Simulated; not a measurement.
## TiRh: equation of state with PBEsol

Crystal: TiRh.

```
Rh Ti
1.0
     2.98800    0.00000    0.00000
     0.00000    2.98800    0.00000
     0.00000    0.00000    3.35000
Rh Ti
1 1
Direct
  0.00000 0.00000 0.00000
  0.50000 0.50000 0.50000
```

```
Program             : unnamed code
Task                : equation of state
Functional          : PBEsol
Potentials or basis : built-in PAW
Cutoff              : 420 eV
Density cutoff      : 1680 eV
k mesh              : 9 × 9 × 8
Occupations         : fermi-dirac, width 0.05 eV
Spin                : no spin polarisation
```

```
Equilibrium volume                        : 14.45 Å³/atom
Bulk modulus at fixed shape and positions : 209 GPa
Pressure derivative of the bulk modulus   : 4.4
```

Energy against volume, from the lowest point:
```csv
volume (Å³/atom),energy (meV/atom)
14.057,6.79
14.356,0.00
14.656,1.58
14.955,10.65
15.254,26.41
15.553,48.15
15.852,75.24
```

All runs of the series together: 9 s on 2 threads of AMD EPYC 7R13 Processor (Zen 3), with other jobs on the host.

Caveat: the cell was scaled at fixed shape and fractional positions, which overstates the stiffness of a crystal with free parameters, most of all of layers and chains.
